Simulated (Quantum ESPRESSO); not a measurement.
## ZnCdSeS: equation of state with PBE

The system is ZnCdSeS.

```xyz
4
Lattice="4.1075 0.0000 0.0000 -2.0538 3.5572 0.0000 0.0000 0.0000 6.8276" Properties=species:S:1:pos:R:3 pbc="T T T"
Cd    0.0000    0.0000    3.5297
Se    0.0000    2.3715    2.4140
Zn    0.0000    2.3715    6.7560
S     0.0000    0.0000    6.0900
```

The cell comes from a database or a generator and needn't be the stable form of this composition.

```yaml
Program: Quantum ESPRESSO 7.5
Task: equation of state
Functional: PBE
Potentials_or_basis: SSSP 1.3 efficiency PBE
Cutoff: 816 eV
Density_cutoff: 6531 eV
k_mesh: 8 × 8 × 4
Occupations: fermi-dirac, width 0.05 eV
Spin: no spin polarisation
Mixing_beta: 0.5
Most_SCF_iterations: 120
SCF_threshold: 8e-10 Ry
```

```json
{
  "Equilibrium volume": "24.78 Å³/atom",
  "Bulk modulus at fixed shape and positions": "55 GPa",
  "Pressure derivative of the bulk modulus": "4.6"
}
```

Energy against volume, from the lowest point:
```csv
volume (Å³/atom),energy (meV/atom)
23.444,13.53
23.943,5.01
24.442,0.65
24.940,0.00
25.439,2.68
25.938,8.32
26.437,16.61
```

All runs of the series together: 11 min on 2 threads of Intel(R) Xeon(R) Platinum 8259CL CPU @ 2.50GHz (Skylake/Cascade Lake) (shared host).

Caveat: the cell was scaled at fixed shape and fractional positions, which overstates the stiffness of a crystal with free parameters, most of all of layers and chains.
